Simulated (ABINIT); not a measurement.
# NbAl3 (I4/mmm) in ABINIT: further runs

The runs below take NbAl3 through phonons, positron lifetime, with LDA.

All numbers are computed with ABINIT 10.8.3 (patched build); they aren't measurements. Logs are shortened: lines on timing, memory, paths and dates and some standing lists are left out, and cuts for length are marked. The log counts tension as positive stress, the text compression.

**1. The structure**

The structure is tetragonal, space group I4/mmm (No. 139). The conventional cell has a = 3.834 Å, b = 3.834 Å, c = 8.585 Å, α = 90.00°, β = 90.00°, γ = 90.00°. Around Nb (site symmetry 4/mmm) lie 12 Al at 2.71 to 2.88 Å. Around Al (site symmetry -4m2) lie 8 Al at 2.71 to 2.88 Å and 4 Nb at 2.88 Å. Around Al (site symmetry 4/mmm) lie 4 Nb at 2.71 Å and 8 Al at 2.88 Å.

The cell comes from a database or a generator and needn't be the stable form of this composition.

**2. Phonons, LDA (cell relaxed at zero pressure by an earlier run)**

File run.abi:

```
# Datasets
ndtset 2

# Pseudopotentials
pp_dirpath "./"
pseudos "Nb.upf, Al.upf"

# Structure
acell 5.024755741 5.024755741 5.024755741 Angstrom
rprim
    -0.3769881578     0.3769881578     0.8460259203
     0.3769881578    -0.3769881578     0.8460259203
     0.3769881578     0.3769881578    -0.8460259203
ntypat 2
znucl 41 13
natom 4
typat 1 2 2 2
chkprim 0
chksymtnons 0
tolsym 1.0e-6
xred
            0.0            0.0            0.0
            1/4            3/4            1/2
            3/4            1/4            1/2
            1/2            1/2            0.0

# Plane-wave basis
ecut 41.0
ecutsm 0.5

# k points
ngkpt 10 10 10
nshiftk 1
shiftk 0.0 0.0 0.0

# Exchange and correlation
ixc 7

# Bands and occupations
nband 19
occopt 3
tsmear 0.1 eV

# SCF cycle
nstep 80

# Output
prteig 0
prtebands 0
prtwf 0
prtden 0
prtpot 0

# Dataset 1: ground state
kptopt1 1
tolvrs1 1.0e-15
prtwf1 1
tolwfr1 1.0e-14
nbdbuf1 4
nline1 6

# Dataset 2: response at q = 0 to atomic displacements
rfphon2 1
rfatpol2 1 4
rfdir2 1 1 1
getwfk2 1
kptopt2 2
nqpt2 1
qpt2 0.0 0.0 0.0
tolvrs2 1.0e-8
```

File mrgddb.in:

```
merged_DDB
NbAl3
2
runo_DS1_DDB
runo_DS2_DDB
```

File anaddb.abi:

```
ddb_filepath "merged_DDB"
output_file "anaddb.abo"
outdata_prefix "ana"
asr 1
chneut 0
dipdip 0
dieflag 0
enunit 0
eivec 0
nph1l 1
qph1l 0.0 0.0 0.0 1.0
```

Potentials or basis: PseudoDojo NC SR LDA v0.4.1 standard.

The run is started by

```
> mpirun --bind-to none -np 4 abinit run.abi > log 2>&1
> mrgddb < mrgddb.in > mrgddb.log 2>&1
> anaddb anaddb.abi > anaddb.log 2>&1
```

run.abo:

```text
.Version 10.8.3 of ABINIT
 DATASET    1 : space group I4/m m m (#139); Bravais tI (body-center tetrag.)
================================================================================
 Values of the parameters that define the memory need for DATASET  1.
     intxc =       0    ionmov =       0      iscf =       7    lmnmax =       6
     lnmax =       6     mgfft =      60  mpssoang =       3    mqgrid =    3001
     natom =       4  nloc_mem =       1    nspden =       1   nspinor =       1
    nsppol =       1      nsym =      16    n1xccc =    2501    ntypat =       2
    occopt =       3   xclevel =       1
       mpw =        5187          nfft =      216000          nkpt =         102
================================================================================
================================================================================

 DATASET    2 : space group I4/m m m (#139); Bravais tI (body-center tetrag.)
================================================================================
 Values of the parameters that define the memory need for DATASET  2 (RF).
     intxc =       0      iscf =       7    lmnmax =       6     lnmax =       6
     mgfft =      60  mpssoang =       3    mqgrid =    3001     natom =       4
  nloc_mem =       1    nspden =       1   nspinor =       1    nsppol =       1
      nsym =      16    n1xccc =    2501    ntypat =       2    occopt =       3
   xclevel =       1
      nfft =      216000          nkpt =         504
================================================================================
================================================================================

--------------------------------------------------------------------------------
------------- Echo of variables that govern the present computation ------------
--------------------------------------------------------------------------------
 -outvars: echo values of preprocessed input variables --------
            acell      9.4954122001E+00  9.4954122001E+00  9.4954122001E+00 Bohr
              amu      9.29063800E+01  2.69815390E+01
          chkprim           0
      chksymtnons           0
             ecut      4.10000000E+01 Hartree
           ecutsm      5.00000000E-01 Hartree
           getwfk1          0
           getwfk2          1
                       outvar_i_n : Printing only first  50 k-points.
              ixc           7
           jdtset        1    2
                       outvar_i_n : Printing only first  50 k-points.
           kptopt1          1
           kptopt2          2
         kptrlatt       10    0    0      0   10    0      0    0   10
          kptrlen      7.15931591E+01
            natom           4
            nband1         19
            nband2         19
           nbdbuf1          4
           nbdbuf2          2
           ndtset           2
            ngfft          60      60      60
             nkpt1        102
             nkpt2        504
            nline1          6
            nline2          4
             nqpt1          0
             nqpt2          1
            nstep          80
             nsym          16
           ntypat           2
                       prtocc : prtvol=0, do not print more k-points.
                       prtocc : prtvol=0, do not print more k-points.
           occopt           3
        optdriver1          0
        optdriver2          1
           prtden           0
        prtebands           0
           prteig           0
            prtwf1          1
            prtwf2          0
           rfphon1          0
           rfphon2          1
            rprim     -3.7698815780E-01  3.7698815780E-01  8.4602592030E-01
                       3.7698815780E-01 -3.7698815780E-01  8.4602592030E-01
                       3.7698815780E-01  3.7698815780E-01 -8.4602592030E-01
          spgroup         139
           tolsym      1.00000000E-06
[... 221 lines left out ...]
 mkfilename : getwfk/=0, take file _WFK from output of DATASET   1.

 Exchange-correlation functional for the present dataset will be:
  LDA: Perdew-Wang 92 LSD fit to Ceperley-Alder data - ixc=7
  J.P.Perdew and Y.Wang, PRB 45, 13244 (1992)

 Real(R)+Recip(G) space primitive vectors, cartesian coordinates (Bohr,Bohr^-1):
 R(1)= -3.5796580  3.5796580  8.0333648  G(1)=  0.0000000  0.1396781  0.0622404
 R(2)=  3.5796580 -3.5796580  8.0333648  G(2)=  0.1396781  0.0000000  0.0622404
 R(3)=  3.5796580  3.5796580 -8.0333648  G(3)=  0.1396781  0.1396781  0.0000000
 Unit cell volume ucvol=  4.1175658E+02 bohr^3
 Angles (23,13,12)=  1.35705507E+02  1.35705507E+02  6.44359562E+01 degrees
 setup1 : take into account q-point for computing boxcut.

 getcut: wavevector=  0.0000  0.0000  0.0000  ngfft=  60  60  60
         ecut(hartree)=     41.000   => boxcut(ratio)=   2.19328
--------------------------------------------------------------------------------

 ==>  initialize data related to q vector <==

 The list of irreducible perturbations for this q vector is:
    1)    idir= 1    ipert=   1
    2)    idir= 1    ipert=   2
    3)    idir= 1    ipert=   4

================================================================================
[... 37 lines left out ...]
--------------------------------------------------------------------------------
 Perturbation wavevector (in red.coord.)   0.000000  0.000000  0.000000
 Perturbation : displacement of atom   1   along direction   1
 Found     2 symmetries that leave the perturbation invariant.
 symkpt : the number of k-points, thanks to the symmetries,
 is reduced to   282 .

--------------------------------------------------------------------------------

--------------------------------------------------------------------------------

 dfpt_looppert : total number of electrons, from k and k+q
  fully or partially occupied states are    2.200000E+01 and    2.200000E+01.
 Initialisation of the first-order wave-functions :
  ireadwf=   0
[... 30 lines left out ...]
--------------------------------------------------------------------------------
 Perturbation wavevector (in red.coord.)   0.000000  0.000000  0.000000
 Perturbation : displacement of atom   2   along direction   1
 The set of symmetries contains only one element for this perturbation.
 symkpt : not enough symmetry to change the number of k points.

--------------------------------------------------------------------------------

--------------------------------------------------------------------------------

 dfpt_looppert : total number of electrons, from k and k+q
  fully or partially occupied states are    2.200000E+01 and    2.200000E+01.
 Initialisation of the first-order wave-functions :
  ireadwf=   0
[... 29 lines left out ...]
--------------------------------------------------------------------------------
 Perturbation wavevector (in red.coord.)   0.000000  0.000000  0.000000
 Perturbation : displacement of atom   4   along direction   1
 Found     2 symmetries that leave the perturbation invariant.
 symkpt : the number of k-points, thanks to the symmetries,
 is reduced to   282 .

--------------------------------------------------------------------------------

--------------------------------------------------------------------------------

 dfpt_looppert : total number of electrons, from k and k+q
  fully or partially occupied states are    2.200000E+01 and    2.200000E+01.
 Initialisation of the first-order wave-functions :
  ireadwf=   0
[... 25 lines left out ...]
 2DEtotal=    0.5046810256E+01 Ha. Also 2DEtotal=    0.137330703194E+03 eV
    (2DErelax=   -5.9470879762E+01 Ha. 2DEnonrelax=    6.4517690019E+01 Ha)
    (  non-var. 2DEtotal :    5.0468102977E+00 Ha)

================================================================================

 ---- first-order wavefunction calculations are completed ----

 ==> Compute Derivative Database <==

  Dynamical matrix, in cartesian coordinates,
   if specified in the inputs, asr has been imposed
     j1       j2             matrix element
  dir pert dir pert     real part    imaginary part

   1    1   1    1         0.1298335177         0.0000000000
   1    1   1    2        -0.0250575008         0.0000000000
   1    1   1    3        -0.0250575008        -0.0000000000
   1    1   1    4        -0.0797185161         0.0000000000
[... 51 lines left out ...]
   3    4   3    1         0.0063090706         0.0000000000
   3    4   3    2        -0.0224247959         0.0000000000
   3    4   3    3        -0.0224247959        -0.0000000000
   3    4   3    4         0.0385405211         0.0000000000

  Phonon wavevector (reduced coordinates) :  0.00000  0.00000  0.00000
 Phonon energies in Hartree :
   0.000000E+00  0.000000E+00  0.000000E+00  7.917635E-04  1.015303E-03
   1.015303E-03  1.279193E-03  1.462566E-03  1.575029E-03  1.575029E-03
   1.654176E-03  1.654176E-03
 Phonon frequencies in cm-1    :
   0.000000E+00  0.000000E+00  0.000000E+00  1.737720E+02  2.228332E+02
   2.228332E+02  2.807504E+02  3.209961E+02  3.456790E+02  3.456790E+02
   3.630496E+02  3.630496E+02

== END DATASET(S) ==============================================================
================================================================================

 -outvars: echo values of variables after computation  --------
            acell      9.4954122001E+00  9.4954122001E+00  9.4954122001E+00 Bohr
           etotal1    -6.9500595110E+01
           etotal2     5.0468102563E+00
            fcart1    -0.0000000000E+00 -0.0000000000E+00 -0.0000000000E+00
                      -0.0000000000E+00 -0.0000000000E+00 -0.0000000000E+00
                      -0.0000000000E+00 -0.0000000000E+00 -0.0000000000E+00
                      -0.0000000000E+00 -0.0000000000E+00 -0.0000000000E+00
            fcart2     0.0000000000E+00  0.0000000000E+00  0.0000000000E+00
                       0.0000000000E+00  0.0000000000E+00  0.0000000000E+00
                       0.0000000000E+00  0.0000000000E+00  0.0000000000E+00
                       0.0000000000E+00  0.0000000000E+00  0.0000000000E+00
            rprim     -3.7698815780E-01  3.7698815780E-01  8.4602592030E-01
                       3.7698815780E-01 -3.7698815780E-01  8.4602592030E-01
                       3.7698815780E-01  3.7698815780E-01 -8.4602592030E-01
           strten1    -1.7331186970E-06 -1.7331186970E-06 -1.1939233685E-06
                       0.0000000000E+00  0.0000000000E+00  0.0000000000E+00
           strten2     0.0000000000E+00  0.0000000000E+00  0.0000000000E+00
                       0.0000000000E+00  0.0000000000E+00  0.0000000000E+00
           xangst      0.0000000000E+00  0.0000000000E+00  0.0000000000E+00
                       1.8942734102E+00  1.2347646904E-17  2.1255368000E+00
                      -9.2805650843E-17  1.8942734102E+00  2.1255368000E+00
                      -2.7608846538E-17 -2.9135527299E-18  4.2510736001E+00
             xred      0.0000000000E+00  0.0000000000E+00  0.0000000000E+00
                       2.5000000000E-01  7.5000000000E-01  5.0000000000E-01
                       7.5000000000E-01  2.5000000000E-01  5.0000000000E-01
                       5.0000000000E-01  5.0000000000E-01 -8.0564925589E-18
 Calculation completed.
```

Wall time 27 min (4 MPI ranks of Arm Neoverse V1, shared host); peak memory 2.8 GiB.

What came out:

| Item | Value |
| --- | --- |
| Free energy | -1891.2075 eV |
| Pressure | 0.0 GPa |
| Band gap on the k mesh | none (metal or under the smearing width) |
| Highest phonon frequency at Γ | 363 cm⁻¹ |

Phonon frequencies in cm⁻¹ (negative: imaginary):
```
              q point                                frequencies
(0.000, 0.000, 0.000)  0 0 0 174 223 223 281 321 346 346 363 363
```

**3. Positron lifetime, LDA**

File run.abi:

```
# Datasets
ndtset 2

# Pseudopotentials
pp_dirpath "./"
pseudos "Nb.LDA_PW-JTH.xml, Al.LDA_PW-JTH.xml"

# Structure
acell 3*1.0 Angstrom
rprim
    -1.9169829227     1.9169829227     4.2924503537
     1.9169829227    -1.9169829227     4.2924503537
     1.9169829227     1.9169829227    -4.2924503537
ntypat 2
znucl 41 13
natom 4
typat 1 2 2 2
xred
            0.0            0.0            0.0
            1/4            3/4            1/2
            3/4            1/4            1/2
            1/2            1/2            0.0

# Plane-wave basis
ecut 16.0
pawecutdg 32.0

# Exchange and correlation
ixc 7

# SCF cycle
nstep 80

# Output
iomode 3
prteig 0
prtebands 0
prtwf 0

# Dataset 1: electrons
kptopt1 1
ngkpt1 7 7 7
nshiftk1 1
shiftk1 0.0 0.0 0.0
nband1 15
occopt1 4
tsmear1 0.136 eV
tolvrs1 1.0e-10
prtden1 1

# Dataset 2: positron in the electrons' density
positron2 1
ixcpositron2 31
getden2 1
kptopt2 0
nkpt2 1
kpt2 0.0 0.0 0.0
nband2 1
occopt2 2
occ2 1.0
posocc2 1.0
toldfe2 1.0e-7
nline2 10
nnsclo2 2
optforces2 0
optstress2 0
prtden2 0
```

Potentials or basis: JTH PAW LDA v2.0.

The run is started by

```
> abinit run.abi > log 2>&1
```

run.abo:

```text
.Version 10.8.3 of ABINIT
 DATASET    1 : space group I4/m m m (#139); Bravais tI (body-center tetrag.)
================================================================================
 Values of the parameters that define the memory need for DATASET  1.
     intxc =       0    ionmov =       0      iscf =      17    lmnmax =      18
     lnmax =       6     mgfft =      36  mpssoang =       3    mqgrid =    3001
     natom =       4  nloc_mem =       2    nspden =       1   nspinor =       1
    nsppol =       1      nsym =      16    n1xccc =       1    ntypat =       2
    occopt =       4   xclevel =       1
       mpw =        1323          nfft =       46656          nkpt =          40
 PAW method is used; the additional fine FFT grid is defined by:
   mgfftf=        50    nfftf =    125000
================================================================================
================================================================================

 DATASET    2 : space group I4/m m m (#139); Bravais tI (body-center tetrag.)
================================================================================
 Values of the parameters that define the memory need for DATASET  2.
     intxc =       0    ionmov =       0      iscf =      17    lmnmax =      18
     lnmax =       6     mgfft =      36  mpssoang =       3    mqgrid =    3001
     natom =       4  nloc_mem =       2    nspden =       1   nspinor =       1
    nsppol =       1      nsym =      16    n1xccc =       1    ntypat =       2
    occopt =       2   xclevel =       1
       mpw =         658          nfft =       46656          nkpt =           1
 PAW method is used; the additional fine FFT grid is defined by:
[... 487 lines left out ...]
total_energy_dc     : -6.46344180748774E+01
total_energy_dc_eV  : -1.75879211501971E+03
...

== END DATASET(S) ==============================================================
================================================================================

 -outvars: echo values of variables after computation  --------
            acell      1.8897261259E+00  1.8897261259E+00  1.8897261259E+00 Bohr
           etotal1    -6.4178033274E+01
           etotal2    -6.4634418075E+01
            fcart1     2.7220326821E-31  3.8278584592E-31  4.9385524713E-32
                      -3.8108457550E-31 -4.3382395871E-31 -2.3553096401E-32
                      -1.6332196093E-31 -3.3174773313E-31 -7.5217953024E-32
                       2.7220326821E-31  3.8278584592E-31  4.9385524713E-32
            fcart2     9.9999999999E+99  9.9999999999E+99  9.9999999999E+99
                       9.9999999999E+99  9.9999999999E+99  9.9999999999E+99
                       9.9999999999E+99  9.9999999999E+99  9.9999999999E+99
                       9.9999999999E+99  9.9999999999E+99  9.9999999999E+99
            rprim     -1.9169829227E+00  1.9169829227E+00  4.2924503537E+00
                       1.9169829227E+00 -1.9169829227E+00  4.2924503537E+00
                       1.9169829227E+00  1.9169829227E+00 -4.2924503537E+00
           strten1     1.5414663808E-04  1.5414663808E-04  1.2538200236E-04
                       0.0000000000E+00  0.0000000000E+00  0.0000000000E+00
           strten2     9.9999999999E+99  9.9999999999E+99  9.9999999999E+99
                       9.9999999999E+99  9.9999999999E+99  9.9999999999E+99
           xangst      0.0000000000E+00  0.0000000000E+00  0.0000000000E+00
                       1.9169829227E+00  1.1087015721E-17  2.1462251768E+00
                       1.1087015721E-17  1.9169829227E+00  2.1462251768E+00
                       1.4696052069E-17  3.6870083511E-17  4.2924503537E+00
             xred      0.0000000000E+00  0.0000000000E+00  0.0000000000E+00
                       2.5000000000E-01  7.5000000000E-01  5.0000000000E-01
                       7.5000000000E-01  2.5000000000E-01  5.0000000000E-01
                       5.0000000000E-01  5.0000000000E-01  1.3449816107E-17
 Calculation completed.
```

It took 24 s on 1 thread of Intel Xeon 6975P-C (Granite Rapids), shared host; peak memory 0.12 GiB.

Results:

```
Free energy                                               : -1746.3733 eV
Pressure                                                  : -4.3 GPa
Band gap on the k mesh                                    : none (metal or under the smearing width)
Positron lifetime, core in the independent-particle model : 146 ps
Positron lifetime                                         : 144 ps
```

Stress tensor (GPa, compression positive):
```
-4.54  0.00  0.00
 0.00 -4.54  0.00
 0.00  0.00 -3.69
```

Caveat: the PAW basis is incomplete for the positron.
